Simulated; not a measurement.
# LuCuS2 in the P3m1 structure: from stress constants e to strain constants d (computed with an electronic-structure code)

Space group P3m1 (No. 156), 4 atoms in the cell of the first input below: a = 3.799 Å, b = 3.799 Å, c = 5.989 Å, α = 90.00°, β = 90.00°, γ = 120.00°.

The structure comes from the Materials Project database of computed cells (whether it is a measured phase wasn't checked), relaxed without spin–orbit coupling to zero pressure (pressure 0.0 GPa with this functional, without spin–orbit coupling). Functional: PBEsol.

Input:

```yaml
crystal:
  lattice:
    - [3.7990400277, 0.0, 0.0]
    - [-1.8995200138, 3.290065174, 0.0]
    - [0.0, 0.0, 5.9891535634]
  atoms:
    - { symbol: Cu, position: [0.6666666667, 0.3333333333, 0.3924552688] }
    - { symbol: Lu, position: [0.3333333333, 0.6666666667, 0.0052839853] }
    - { symbol: S, position: [0.6666666667, 0.3333333333, 0.7708222214] }
    - { symbol: S, position: [0.0, 0.0, 0.2744385244] }
basis:
  ecutwfc: 420
  ecutrho_ratio: 4
kpoints:
  mp_grid: { grid: [10, 10, 6] }
hamiltonian:
  xc: pbesol
scf:
  occupations: { method: fixed }
output:
  forces: true
  stress: true
  eigenvalues: true
  polarization: {}
elastic:
  mode: relaxed_ion
  stencil: two_point
```

```bash
dft run input.yaml --threads 4 --pin off --max-ram 9216MiB --backend cpu --events-out ev --progress --plain --runs-dir out
```

Time: 11 min on 4 threads of Arm Neoverse V1 (shared host), peak memory 0.93 GiB.

Elastic constants with relaxed ions (GPa, engineering shears):

```json
{"": "xx", "xx": "156.9", "yy": "56.8", "zz": "54.1", "yz": "9.2", "xz": "0.0", "xy": "0.0"}
{"": "yy", "xx": "56.8", "yy": "156.9", "zz": "54.1", "yz": "-9.2", "xz": "0.0", "xy": "0.0"}
{"": "zz", "xx": "54.1", "yy": "54.1", "zz": "161.8", "yz": "0.0", "xz": "0.0", "xy": "0.0"}
{"": "yz", "xx": "9.2", "yy": "-9.2", "zz": "0.0", "yz": "29.2", "xz": "0.0", "xy": "0.0"}
{"": "xz", "xx": "0.0", "yy": "0.0", "zz": "0.0", "yz": "0.0", "xz": "29.2", "xy": "9.2"}
{"": "xy", "xx": "0.0", "yy": "0.0", "zz": "0.0", "yz": "0.0", "xz": "9.2", "xy": "50.0"}
```

Proper piezoelectric stress tensor e (C/m²):

|  | xx | yy | zz | yz | xz | xy |
| --- | --- | --- | --- | --- | --- | --- |
| x | 0.000 | 0.000 | 0.000 | 0.000 | -0.203 | -0.274 |
| y | -0.274 | 0.274 | 0.000 | -0.203 | 0.000 | 0.000 |
| z | -0.140 | -0.140 | -0.169 | 0.000 | 0.000 | 0.000 |

Signs follow the polarity of the cell as typed: the inverted crystal has all signs reversed.

**Question.** Which piezoelectric strain constant d is largest in size (symmetry may tie others with it)?

**Answer.** d = e C⁻¹ gives d(y; yz) = -5.6 pC/N, tied by symmetry with others.

```json
{"": "x", "xx": "0.0", "yy": "0.0", "zz": "0.0", "yz": "0.0", "xz": "-5.6", "xy": "-4.5"}
{"": "y", "xx": "-2.2", "yy": "2.2", "zz": "0.0", "yz": "-5.6", "xz": "0.0", "xy": "0.0"}
{"": "z", "xx": "-0.5", "yy": "-0.5", "zz": "-0.7", "yz": "0.0", "xz": "0.0", "xy": "0.0"}
```

Caveats: no phonons were computed, so distortions that enlarge the cell are untested, and the real phase may be another, perhaps a centrosymmetric one without piezoelectricity; no spin-orbit coupling, which matters for these elements.

The largest strain response doesn't come from the largest stress coefficient. In-plane distortion has the larger e (-0.274 against -0.203 C/m²), but the yz and xz shears meet a stiffness of only 29.2 GPa, compared with 50.0 GPa for xy, and this compliance reverses the order in d. The elastic coupling of 9.2 GPa between the two kinds of distortion lowers both responses without changing their order.

The soft shear is no sign of a van der Waals gap, since the stiffness along z is about that in the plane. More probably, Cu–S bonds tie the Lu–S sheets together firmly, while shear can proceed largely by bending bond angles, which costs less than stretching bonds.

The polar axis responds weakly for a further reason: e(z; xx) and e(z; zz) share a sign, so under uniaxial stress along z the lateral contraction cancels part of the polarization produced by the axial strain. How much of each coefficient comes from internal displacement of the ions, rather than from electronic response at clamped positions, remains unresolved.
